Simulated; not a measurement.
In3GaN4: ideal shear of a crystal plane

All numbers below come from an electronic-structure code, DFT PBEsol, scalar-relativistic, plane waves, PAW. The runs took a 420 eV cutoff, a Γ-centred 13×13×4 mesh and Gaussian smearing (0.15 eV). No spin polarisation. Energies are free energies at this smearing, counted from the undisturbed cell; pressure is positive in compression.

Reference structure (relaxed at this level; it needn't be the usual structure):

```
In Ga N
1.0
    -3.44675    0.00000    0.00000
    -1.72337   -2.98497    0.00000
     0.00000    0.00000   11.23484
In Ga N
3 1 4
Direct
  0.00000 0.00000 0.35639
  0.33333 0.33333 0.61570
  0.33333 0.33333 0.09688
  0.00000 0.00000 0.85393
  0.00000 0.00000 0.68215
  0.00000 0.00000 0.16486
  0.33333 0.33333 0.90315
  0.33333 0.33333 0.42414
```

The cut lies on the cell's a–b face, a (0 0 1) plane (indices in the standard cell, whose axes needn't be the Cartesian ones shown) of area 10.29 Å², between layers 2.18 Å apart. Vector c is tilted by f times 1·a + 1·b (length 5.970 Å) with the atoms' Cartesian places fixed: one unrelaxed fault a cell. The traction is dγ/du, the slope of γ against the slip u in Å.

```
     f  γ (mJ/m²) traction (GPa)
0.0000          0             0.0
0.0833        197             8.1
0.1667        790            14.8
0.2500       1502            11.7
0.3333       1802             0.0
0.4167       1619            -5.3
0.5000       1434            -1.2
0.5833       1506             3.3
0.6667       1628             0.0
0.7500       1389            -9.8
0.8333        757           -13.8
0.9167        192            -7.9
```

Question: Read off the first barrier and the stress needed to climb it, and compare with Frenkel's sinusoid.

Answer: The first sampled maximum lies at f = 0.333, a slip of 1.99 Å, with γ ≈ 1802 mJ/m², which stands in for the unstable fault energy γ_us, and the steepest sampled slope before it is 14.8 GPa. A sinusoid γ = γ_us sin²(πu/λ) with its maximum there has λ = 3.98 Å and a largest slope πγ_us/λ = 14.2 GPa (1 mJ/m² per Å = 0.01 GPa). The stand-in is too high: a rotation axis of order three or more passes through this point, so the curvature is the same in every direction of the plane and the point is a peak of the γ-surface, which slip goes round.

Question: Is there a metastable fault on this line?

Answer: The samples dip to a local minimum of 1434 mJ/m² at f = 0.500. It lies off the rotation axes, between two maxima that lie on them, so it is most likely the pass between two peaks of the γ-surface: a saddle for slip across the line, a better estimate of γ_us, and no metastable fault.

The cut is rigid; relaxing the faces lowers these energies and usually the stresses.

In a metal these slopes depend on the k mesh and the smearing.

Cost: 12 runs of about 16 core-minutes in all, on Oxide Virtual Turin-like Processor (Zen 5) (shared hosts).